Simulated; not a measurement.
Working through a test of the smearing width of MgPd3, space group Pm-3m

Program: the Python package of the program (0.2.0).

At the Python prompt:
```pycon
>>> import dft
>>> import numpy as np
>>> vectors = np.array([
...     [3.936033, 0.0, 0.0],
...     [0.0, 3.936033, 0.0],
...     [0.0, 0.0, 3.936033],
... ])
>>> crystal = (
...     dft.Lattice.of(vectors)
...     .atom('Mg', (0.0, 0.0, 0.0))
...     .atom('Pd', (0.0, 0.5, 0.5))
...     .atom('Pd', (0.5, 0.5, 0.0))
...     .atom('Pd', (0.5, 0.0, 0.5))
... )
>>> [site.symbol for site in crystal.resolved().sites]
['Mg', 'Pd', 'Pd', 'Pd']
>>> base = (
...     crystal.calculation()
...     .functional('pbesol')
...     .pseudopotentials('paw')
...     .basis(450)
...     .kpoints(6)
... )
>>> rows = []
>>> for value in [0.5, 0.3, 0.2, 0.1]:
...     data = base.occupations('fermi_dirac', width=value).run(threads=1, backend='cpu').report
...     rows.append((value, data['free_energy_ev'] / len(data['lattice']['sites']), data['n_iterations'], data['n_kpoints']))
...

>>> print('  width (eV)   F/atom (eV)    iterations      k-points')
  width (eV)   F/atom (eV)    iterations      k-points
>>> for row in rows:
...     print(f'{str(row[0]):>12s}  {row[1]:12.5f}  {row[2]:12d}  {row[3]:12d}')
...
         0.5   -5658.75101             7            20
         0.3   -5658.57058             7            20
         0.2   -5658.50912             7            20
         0.1   -5658.46661             7            20
>>> # the last row is the reference
>>> for row in rows[:-1]:
...     shift = 1000 * (row[1] - rows[-1][1])
...     print(f'{row[0]}: {shift:+.2f} meV/atom' + ('  (within 2 meV)' if abs(shift) < 2 else ''))
...
0.5: -284.40 meV/atom
0.3: -103.96 meV/atom
0.2: -42.51 meV/atom
```

Going from 0.1 to 0.5 eV changes F by -284.4 meV an atom. With this scheme F falls roughly as the square of the width; the report's estimate for zero width (energy_sigma0_ev) moves by only -27.5 meV.

The mesh is modest for a metal, so energies can be off by several to tens of meV an atom and pressures by half a GPa or more; differences at equal mesh fare better. The smearing is wide enough that free energy and stress hold a thermal part of the electrons. The narrowest width needs the finest mesh, so the last row is no converged reference. The structure comes from a database of computed cells and needn't be a stable or known phase. Hardware and time: 2.7 s on 1 thread of AMD EPYC 9R45 96-Core Processor (Zen 5), on a shared host, peak memory 0.42 GiB.

(Lines on the test bed's own set-up are left out of the output.)
